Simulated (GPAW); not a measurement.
Crystal: P.

```
P
1.0
     5.03739    0.09949   -0.51999
     0.09949    4.15572   -0.11625
    -0.53278   -0.11911    3.71478
P
1
Direct
  0.00000 0.00000 0.00000
```

The cell isn't the ideal one: cell sheared at random, sigma 0.1, atoms nudged by 0.01 Å.

```yaml
Program: GPAW 26.7.0
Task: relaxation of cell and atoms
Functional: PBE
Potentials_or_basis: GPAW PAW data sets (gpaw-data 1.2.1)
Cutoff: 600 eV
Basis: pw
k_mesh: 6 × 7 × 7
Occupations: fermi-dirac, width 0.05 eV
Spin: no spin polarisation
```

At the start: pressure -4.1 GPa; volume 76.52 Å³/atom.

Q: How do energy, volume and symmetry change on relaxing?

A: Over 45 steps the energy falls by 3933.0 meV/atom and the volume is 15.10 Å³/atom (-80.3 %); space group P4/mmm (No. 123, to 0.05 Å).

The path:
```csv
step,energy change (eV),largest force (eV/Å),pressure (GPa),volume (Å³)
1,0.0000,0.0000,-4.06,76.52
3,-1.4339,0.0000,-8.27,49.63
5,-2.8315,0.0000,15.27,24.32
7,-3.2120,0.0000,-2.65,27.35
9,-3.4586,0.0000,5.12,23.90
11,-3.5356,0.0000,-0.96,25.02
13,-3.5372,0.0000,-0.17,24.67
15,-3.5571,0.0000,0.26,22.33
17,-3.5917,0.0000,0.60,18.93
19,-3.7147,0.0000,0.21,16.46
21,-3.8470,0.0000,2.82,14.63
23,-3.8959,0.0000,-3.42,15.51
25,-3.3258,0.0000,37.83,12.65
27,-3.9295,0.0000,1.10,14.89
29,-3.9309,0.0000,1.52,14.86
31,-3.9313,0.0000,1.32,14.89
33,-3.9315,0.0000,1.14,14.92
35,-3.9316,0.0000,1.05,14.94
37,-3.9317,0.0000,0.97,14.95
39,-3.9320,0.0000,0.82,14.98
41,-3.9325,0.0000,0.51,15.03
43,-3.9330,0.0000,0.08,15.09
45,-3.9330,0.0000,0.00,15.10
```

Final structure:
```yaml
crystal:
  lattice:
    - [2.43352, 0.01944, -0.15744]
    - [-0.02046, 2.48847, -0.01642]
    - [0.15983, 0.01759, 2.48358]
  atoms:
    - { symbol: P, position: [0.00000, 0.00000, 0.00000] }
```

Caveat: the real-space grid changes only in steps as the cell moves; the volume moved by over 15 % at a fixed basis, so the end points are rough.

Run time: the PBE cell relaxation behind this took 7 min (wall time) on one thread of Arm Neoverse V2. The host was shared with other jobs, which can slow a run.
